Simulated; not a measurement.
A point defect in BN

Theory: DFT PBE+D3(BJ), scalar-relativistic, plane waves, PAW. Run with 420 eV cutoff, 2×2×2 k-mesh, shifted by half a step, Gaussian smearing of 0.01 eV, collinear spin in charge 0 alone.

Host crystal, relaxed:

```yaml
crystal:
  lattice:
    - [1.25306, 0.72345, 3.29488]
    - [-1.25306, 0.72345, 3.29488]
    - [0.00000, -1.44691, 3.29488]
  atoms:
    - { symbol: B, position: [0.99970, 0.99970, 0.99970] }
    - { symbol: N, position: [0.33274, 0.33274, 0.33274] }
```

Supercell of 48 atoms, rows in host cell vectors: -3 2 2; -3 3 -1; -3 -1 3. Atoms relax at the host's cell, keeping the symmetry that the supercell leaves at the site. The cell is small, so energies carry finite-size errors of tenths of an eV. The host's Kohn–Sham gap is 4.16 eV. Atoms are taken from and returned to the elements' standard states. Charged cells are corrected for image charges with the computed static dielectric tensor (mean 5.4) and aligned with the host's potential at far atoms (alignment terms reach 0.30 eV). No band-filling term is added, and the Fermi level counts from the host's valence band top.

Starting moments were lost in some runs.

The defect is an interstitial at (0.188, 0.500, 0.812) of the host cell.

| charge | E_f at the valence band top (eV) | over the neutral state (eV) | moment (μB) | largest move (Å) | atoms near the site |
| --- | --- | --- | --- | --- | --- |
| +1 | -0.90 | -3.73 | 0.00 | 0.88 | 1 B at 2.19 Å, 3 N at 2.40 Å, 3 B at 2.44 Å, 1 N at 2.45 Å, 2 N at 2.46 Å |
| 0 | 2.83 | 0.00 | 1.00 | 0.89 | 1 B at 2.20 Å, 2 N at 2.39 Å, 1 N at 2.41 Å, 3 B at 2.45 Å, 1 N at 2.45 Å, 1 N at 2.47 Å, 1 N at 2.48 Å |

Among the charges computed the stable one is +1 at the valence band top, changing to 0 at 3.73 eV. In charge 0 the cell has partly filled bands: a level of the defect may be part filled, the carrier may sit in the host's bands, or levels may cross between the k points, so transitions that involve it are doubtful. Other sites of the defect weren't tried.

(1) Which element is it? Judge by the nearest distance in charge 0 and covalent radii.
A. B
B. Na
C. Y
D. Rb
E. Ba

Answers

(1) B. The nearest neighbour is B at 2.20 Å, and the summed covalent radii with B are 1.68 Å for B, 2.99 Å for Ba, 2.50 Å for Na, 3.04 Å for Rb, 2.74 Å for Y, so Na fits best. Bonds can miss such sums by a tenth of an ångström or more.

Wall time of the runs, where recorded: PBE+D3(BJ) cell relaxation, 8.7 s on one thread of Intel Xeon at 2.3 GHz; PBE+D3(BJ) single point (48 atoms), 15 s on 4 threads of Arm Neoverse V1; PBE+D3(BJ) relaxation (2 runs, 49 atoms), 57 s to 7 min each on 4 threads of Arm Neoverse V1. Launch command of the longest: `dft run input.yaml --threads 4 --pin off --max-ram 6144MiB --backend cpu --events-out ev --progress --plain --runs-dir out`. Each time covers all that its run computed. The machines were shared, so the times are rough. The program was a development build.
